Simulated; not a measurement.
Symmetry broken, then relaxed in TiSi

Computed with DFT PBE, scalar-relativistic, plane waves, PAW. Settings: plane waves to 420 eV, k-mesh 12×12×10 (Γ-centred), Gaussian smearing 0.15 eV. No spin polarisation. Energies are free energies at this smearing, counted from the undisturbed cell; pressure is positive in compression.

Reference structure (relaxed at this level; it needn't be the usual structure):

```
Ti Si
1.0
     1.81923   -2.10241    0.00000
     1.81923    2.10241    0.00000
     0.00000    0.00000    3.81847
Ti Si
1 1
Direct
  0.50000 0.50000 0.00000
  0.00000 0.00000 0.50000
```

The atoms are displaced (Å, in the unstrained cell):

```csv
atom,ux,uy,uz
Ti1,-0.043,0.070,-0.023
Si2,0.043,-0.070,0.023
```

Cell and atoms are then relaxed.

Task: Does the relaxation return to the undisturbed structure?

Result: Yes (up to a choice of domain or origin): same space group and volume, and an energy 0.0 meV/atom from it. The disturbance itself cost 19.9 meV/atom. The final space group reads Cmmm (tolerance 0.05 Å) and the volume changes by 0.09 %.

Final structure:

```
CELL_PARAMETERS angstrom
1.82219 -2.10393 -0.00178
1.82218 2.10392 0.00182
0.00004 0.00328 3.81295
ATOMIC_POSITIONS crystal
Ti 0.49995 0.50006 0.00000
Si 0.00005 0.99994 0.50000
```

The relaxation, step by step (energy from the first step; small jumps at an unchanged geometry come where the plane waves are selected anew for the new cell):

| step | ΔE (meV/atom) | largest force component (eV/Å) | pressure (GPa) |
| --- | --- | --- | --- |
| 1 | 0.0 | 0.500 | 0.95 |
| 2 | -16.9 | 0.102 | 0.60 |
| 3 | -19.0 | 0.058 | -0.02 |
| 4 | -19.5 | 0.018 | 0.34 |
| 5 | -19.9 | 0.007 | -0.07 |
| 6 | -19.9 | 0.000 | -0.03 |
| 7 | -19.9 | 0.000 | -0.03 |

Frames along the relaxation (Å, eV/Å):

```xyz
2
Lattice="1.819 -2.102 0.000 1.819 2.102 0.000 0.000 0.000 3.818" Properties=species:S:1:pos:R:3:forces:R:3 pbc="T T T" step=1
Ti    1.777    0.070   -0.023    0.500   -0.153    0.378
Si    0.043   -0.070    1.932   -0.500    0.153   -0.378
2
Lattice="1.818 -2.109 -0.005 1.815 2.107 -0.005 -0.011 0.000 3.808" Properties=species:S:1:pos:R:3:forces:R:3 pbc="T T T" step=2
Ti    1.811    0.050   -0.008    0.068   -0.102    0.053
Si    0.000   -0.050    1.907   -0.068    0.102   -0.053
2
Lattice="1.819 -2.111 -0.001 1.819 2.110 0.001 0.000 0.002 3.812" Properties=species:S:1:pos:R:3:forces:R:3 pbc="T T T" step=3
Ti    1.820    0.031    0.001   -0.013   -0.058   -0.006
Si   -0.001   -0.030    1.906    0.013    0.058    0.006
2
Lattice="1.831 -2.089 -0.001 1.830 2.088 0.002 0.001 0.003 3.809" Properties=species:S:1:pos:R:3:forces:R:3 pbc="T T T" step=4
Ti    1.829    0.007   -0.001    0.018   -0.016    0.013
Si    0.002   -0.006    1.905   -0.018    0.016   -0.013
2
Lattice="1.823 -2.100 -0.002 1.823 2.100 0.001 -0.001 0.003 3.818" Properties=species:S:1:pos:R:3:forces:R:3 pbc="T T T" step=5
Ti    1.823    0.004    0.000   -0.003   -0.007   -0.003
Si   -0.001   -0.002    1.909    0.003    0.007    0.003
2
Lattice="1.822 -2.104 -0.002 1.822 2.104 0.002 0.000 0.003 3.813" Properties=species:S:1:pos:R:3:forces:R:3 pbc="T T T" step=6
Ti    1.822    0.000    0.000    0.000    0.000    0.000
Si    0.000    0.001    1.906    0.000    0.000    0.000
2
Lattice="1.822 -2.104 -0.002 1.822 2.104 0.002 0.000 0.003 3.813" Properties=species:S:1:pos:R:3:forces:R:3 pbc="T T T" step=7
Ti    1.822    0.000    0.000    0.000    0.000    0.000
Si    0.000    0.001    1.906    0.000    0.000    0.000
```

Cost: 3 runs of about 5.8 core-minutes in all, on Intel Xeon Platinum 8175M (Skylake/Cascade Lake) (shared hosts).